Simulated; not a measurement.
The following input was run with an electronic-structure code.

```yaml
crystal:
  lattice:
    - [3.6035642322, 0.0, 0.0]
    - [0.0, 3.6035642322, 0.0]
    - [0.0, 0.0, 6.0384020595]
  atoms:
    - { symbol: Tl, position: [0.5, 0.0, 0.2648494469] }
    - { symbol: Tl, position: [0.0, 0.5, 0.7351505531] }
    - { symbol: F, position: [0.5, 0.0, 0.86299583] }
    - { symbol: F, position: [0.0, 0.5, 0.13700417] }
basis:
  ecutwfc: 420
kpoints:
  mp_grid: { grid: [6, 6, 4] }
hamiltonian:
  xc: lda
scf:
  occupations: { method: gaussian, width: 0.02 }
output:
  forces: true
  stress: true
  eigenvalues: true
relax:
  adjacent_minimum: "off"
  f_tol: 0.01
  max_steps: 30
  cell: { stress_tol: 0.1, fix: [volume] }
```

Command:
```bash
dft run input.yaml --threads 1 --pin off --max-ram 2560MiB --backend cpu --events-out ev --progress --plain --runs-dir out
```

These are results of an electronic-structure code, DFT LDA, scalar-relativistic, plane waves, PAW, not measurements.

Abridged output (final results; tables in files aren't shown):

```
SCF 6 converged in 6 iterations: F = -23881.655766 eV  dr2 = 1.92e-13
SCF converged after 6 iterations
Free energy (F): -23881.655766 eV
Harris-Foulkes:  -23881.655766 eV  (|F-HF|=1.09e-11)
Internal energy: -23881.655766 eV  (E = F + TS)
E sigma→0 (E₀):  -23881.655766 eV
Fermi energy:    7.288454 eV
--- Per-component energies (eV) ---
  E_band       = -70.823329
  E_kinetic    = 1074.775754
  E_local      = -3065.919809  (includes V_loc(G=0)·N_el)
  E_nonlocal   = 795.827732
  E_hartree    = 1146.009020
  E_xc         = -613.951930
  E_vxc        = -487.900531  (∫ρ·V_xc dr)
  E_paw        = -20108.458315  (= ΣΔE_a)
  E_vpaw       = -679.628529  (= ΣTr[D̂ρ^β])
  E_aug_tail   = 0.004033  (compensation charges beyond the density's cutoff)
  E_ewald      = -3109.885631
  E_core_change = -0.056618  (= ΣΔE_core)
  E_smearing   =  0.000000  (= −TS)
--- Forces (eV/Å), atoms counted from 1 ---
  atom   1  Tl     0.00000000     0.00000000    -0.00144449
  atom   2  Tl     0.00000000     0.00000000     0.00144449
  atom   3  F      0.00000000     0.00000000     0.00135929
  atom   4  F      0.00000000     0.00000000    -0.00135929
--- Stress (GPa, compression-positive) ---
       -0.706574       0.000000       0.000000
        0.000000      -0.706574       0.000000
        0.000000       0.000000      -0.714534
  P = ⅓ Tr σ = -0.7092 GPa (-7.092 kbar)
--- Band table (eV; the first three rows and the last of 30) ---
  k-point 0: bands = ["-15.1784", "-14.8414", "-3.3529", "-3.2673", "-3.2413", "-3.0716", "-3.0716", "-2.9571", "-2.9046", "-2.8576", "-2.8386", "-2.8386", "0.8828", "1.1536", "2.6257", "2.8356", "2.8356", "3.4465", "3.4465", "5.6306", "9.4948", "14.5008", "14.5008", "15.6493"]
  k-point 1: bands = ["-15.1759", "-14.8418", "-3.3413", "-3.2931", "-3.2791", "-3.0401", "-3.0401", "-2.9362", "-2.8983", "-2.8748", "-2.8748", "-2.8639", "0.2202", "2.0441", "2.7897", "2.8594", "2.8594", "3.4370", "3.4370", "5.2325", "9.8662", "14.3398", "14.3965", "14.3965"]
  k-point 2: bands = ["-15.1735", "-14.8421", "-3.3369", "-3.3206", "-3.3000", "-2.9716", "-2.9716", "-2.9480", "-2.9480", "-2.9244", "-2.8872", "-2.8751", "-0.0471", "2.3342", "2.8848", "2.8848", "3.4204", "3.4267", "3.4267", "4.5752", "10.4025", "13.1663", "14.2978", "14.2978"]
  k-point 29: bands = ["-14.9263", "-14.9263", "-3.1739", "-3.1739", "-3.1392", "-3.1392", "-3.0927", "-3.0927", "-2.8034", "-2.8034", "-2.7589", "-2.7589", "2.0570", "2.0570", "2.4862", "2.4862", "2.9181", "2.9181", "5.4039", "5.4039", "9.6824", "9.6824", "12.1700", "12.1700"]
--- Relaxed structure (5 steps of the walk, 4 accepted, 1 SCFs on fresh bases) ---
  F+E_penalty+E_count = -23881.65576559 eV   max|allowed force component| = 1.444e-3 eV/Å   (the final SCF, on the basis selected at the relaxed cell)
  cell:  # Å, volume = 78.4127 Å³
    - [3.59233374, 0.0, 0.0]
    - [0.0, 3.59233374, 0.0]
    - [0.0, 0.0, 6.07621603]
  atoms:
    - { symbol: Tl, position: [0.50000000, 0.0, 0.25963209] }
    - { symbol: Tl, position: [0.0, 0.50000000, 0.74036790] }
    - { symbol: F, position: [0.50000000, 0.0, 0.86382254] }
    - { symbol: F, position: [0.0, 0.50000000, 0.13617745] }
```

The relaxation met its thresholds.

Time: 21 s on 1 thread of Arm Neoverse V1, on a shared host, peak memory 0.34 GiB.

Spin–orbit coupling is left out, which can shift energies with elements as heavy as these.